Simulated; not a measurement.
**BN: equation of state with r2SCAN**

BN:

```
N B
1.0
     2.55394    0.00000    0.00000
    -1.27697    2.21178    0.00000
     0.00000    0.00000    4.22685
N B
2 2
Direct
  0.33333 0.66667 0.12528
  0.66667 0.33333 0.62528
  0.33333 0.66667 0.49972
  0.66667 0.33333 0.99972
```

Measurements of this composition are mostly on another form, of space group No. 194.

```yaml
Program: an electronic-structure code
Task: equation of state
Functional: r2SCAN
Potentials_or_basis: all-electron LAPW, scalar-relativistic
Basis_error_allowed: 0.002 eV/atom
k_mesh: 12 × 12 × 6
Occupations: fermi-dirac, width 0.05 eV
Spin: no spin polarisation
```

```json
{
  "Equilibrium volume": "5.90 Å³/atom",
  "Bulk modulus at fixed shape and positions": "391 GPa",
  "Pressure derivative of the bulk modulus": "3.7"
}
```

Energy against volume, from the lowest point:
```tsv
volume (Å³/atom)	energy (meV/atom)
5.611	17.72
5.730	5.50
5.850	0.00
5.969	0.63
6.088	6.81
6.208	18.08
6.327	33.94
```

All runs of the series together: 97 s on 2 threads of Arm Neoverse V1, on a shared host.

Caveat: the cell was scaled at fixed shape and fractional positions, which overstates the stiffness of a crystal with free parameters, most of all of layers and chains.
